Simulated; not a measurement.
The system is Ca3SnO.

```
CELL_PARAMETERS angstrom
4.83400 0.00000 0.00000
0.00000 4.83400 0.00000
0.00000 0.00000 4.83400
ATOMIC_POSITIONS crystal
Sn 0.00000 0.00000 0.00000
Ca 0.50000 0.50000 0.00000
Ca 0.50000 0.00000 0.50000
Ca 0.00000 0.50000 0.50000
O 0.50000 0.50000 0.50000
```

| Item | Value |
| --- | --- |
| Program | unnamed code |
| Task | single point |
| Functional | PBE |
| Potentials or basis | built-in PAW |
| Cutoff | 420 eV (not typed: the program's choice for these potentials) |
| k mesh | 6 × 6 × 6 |
| Occupations | fermi-dirac, width 0.05 eV |
| Spin | no spin polarisation |

On this cell: pressure 0.3 GPa; largest force zero by symmetry; band gap on the k mesh none (metal or under the smearing width).

The same run follows on a disturbed copy (atoms moved at random, drawn with an rms of 0.05 Å):

```xyz
5
Lattice="4.8340 0.0000 0.0000 0.0000 4.8340 0.0000 0.0000 0.0000 4.8340" Properties=species:S:1:pos:R:3 pbc="T T T"
Sn    0.0116    0.0032   -0.0234
Ca    2.4603    2.4065   -0.0337
Ca    2.4543   -0.0149    2.4109
Ca   -0.0347    2.3699    2.3815
O     2.4297    2.4052    2.4002
```

Problem. What does the disturbed cell give?

Solution. The energy (extrapolated to zero smearing) moves by +4.0 meV/atom; pressure 0.4 GPa; largest force 0.441 eV/Å; band gap on the k mesh none (metal or under the smearing width).

Forces in eV/Å, atoms in the order of the input:
```
Sn   0.018 -0.072  0.004
Ca  -0.235  0.016  0.082
Ca  -0.216 -0.052 -0.075
Ca   0.419  0.135  0.021
O    0.014 -0.026 -0.032
```

Time and hardware: of two timed runs behind this (PBE single point; inputs of 5 atoms), the shorter took 2.6 s of wall time and the longer 16 s, on 2 threads of Arm Neoverse V2. Launch command: `dft run input.yaml --threads 2 --pin off --max-ram 5120MiB --backend cpu --events-out ev --progress --plain --runs-dir out`. The hosts were shared, and the program was a development build.
